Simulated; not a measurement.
## BiO under changes of volume

One of the cells (21.630 Å³/atom); the others are scaled copies at fixed shape and fractional positions:

```
Bi O
1.0
     1.99990    1.15464    3.12233
    -1.99990    1.15464    3.12233
     0.00000   -2.30928    3.12233
Bi O
1 1
Direct
  0.00727 0.00727 0.00727
  0.26773 0.26773 0.26773
```

The cell comes from a database or a generator and needn't be the stable form of this composition.

```yaml
Program: an electronic-structure code
Functional: HSE06
Potentials_or_basis: built-in PAW
Cutoff: "420 eV (not typed: the program's choice for these potentials)"
k_mesh: 6 × 6 × 6
Occupations: fermi-dirac, width 0.05 eV
Spin: no spin polarisation
```

```csv
volume (Å³/atom),energy over the lowest point (meV/atom),pressure (GPa),largest force (eV/Å)
20.332,?,?,?
20.765,0.00,0.8,0.025
21.197,0.23,-1.0,0.037
21.630,5.20,-2.7,0.047
22.063,14.31,-4.1,0.056
22.495,27.20,-5.4,0.064
22.928,43.50,-6.6,0.071
```

Problem. What does the run at 20.332 Å³/atom give?

Solution. Energy over the lowest point 5.02 meV/atom; pressure 2.9 GPa; largest force 0.012 eV/Å.

Worked out: A Birch-Murnaghan fit of order 3 (a polynomial in V^(-2/3)) to the other rows has its minimum at 20.96 Å³/atom with B0 = V·E''(V) = 89 GPa and B' = 4.3 at fixed shape and positions, which overstates the stiffness. It gives 4.97 meV/atom at 20.332 Å³/atom, against the run's 5.02, and -dE/dV = 2.9 GPa, against 2.9.

Energies are extrapolated to zero smearing.

Caveats: an odd number of electrons without spin polarisation forces a metal; a magnetic or distorted state may lie lower; the PAW data sets come from PBE, with cores solved anew for the run's functional, which leaves a small shift of forces and pressure; the thresholds are loose for stress.

Time and hardware: 7 timed runs behind this (HSE06 single point; inputs of 2 atoms) needed 14 to 43 s of wall time each (median 19 s), on one NVIDIA H100 GPU, with 2 threads of AMD EPYC 7R13 (Zen 3). The hosts were shared, and the program was a development build.
